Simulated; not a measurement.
The system is NbH2.

```
Nb H
1.0
     0.00000    2.28150    2.28150
     2.28150    0.00000    2.28150
     2.28150    2.28150    0.00000
Nb H
1 2
Direct
  0.00000 0.00000 0.00000
  0.75000 0.75000 0.75000
  0.25000 0.25000 0.25000
```

```yaml
Program: an electronic-structure code
Task: relaxation of cell and atoms
Functional: PBE
Dispersion: D4
Potentials_or_basis: built-in PAW
Cutoff: "420 eV (not typed: the program's choice for these potentials)"
k_mesh: 10 × 10 × 10
Occupations: fermi-dirac, width 0.05 eV
Spin: no spin polarisation
```

At the start: volume 7.92 Å³/atom.

Task: Where does the relaxation end?

Result: It ends after 4 steps and the volume is 7.67 Å³/atom (-3.1 %); space group Fm-3m (No. 225, to 0.05 Å).

Step by step:
```
step  energy change (eV)  largest force (eV/Å)  volume (Å³)
   1              0.0000                0.0000        23.75
   2             -0.0141                0.0000        23.06
   3             -0.0143                0.0000        23.01
   4             -0.0133                0.0000        23.01
```

Final structure:
```
Nb H
1.0
     0.00000    2.25737    2.25737
     2.25737    0.00000    2.25737
     2.25737    2.25737    0.00000
Nb H
1 2
Direct
  0.00000 0.00000 0.00000
  0.75000 0.75000 0.75000
  0.25000 0.25000 0.25000
```

Caveat: the plane-wave basis is chosen anew once the cell has moved, so the energies of steps on either side of that aren't comparable; pairwise dispersion overbinds metals, which lowers pressure and volume.

Run time: the PBE+D4 cell relaxation behind this (3 atoms in its input) took 4.3 s of wall time on 2 threads of Intel Xeon Platinum 8375C (Ice Lake), with a peak memory of 0.36 GiB. Launch command: `dft run input.yaml --threads 2 --pin off --max-ram 5632MiB --backend cpu --events-out ev --progress --plain --runs-dir out`. The host was shared, and the program was a development build.
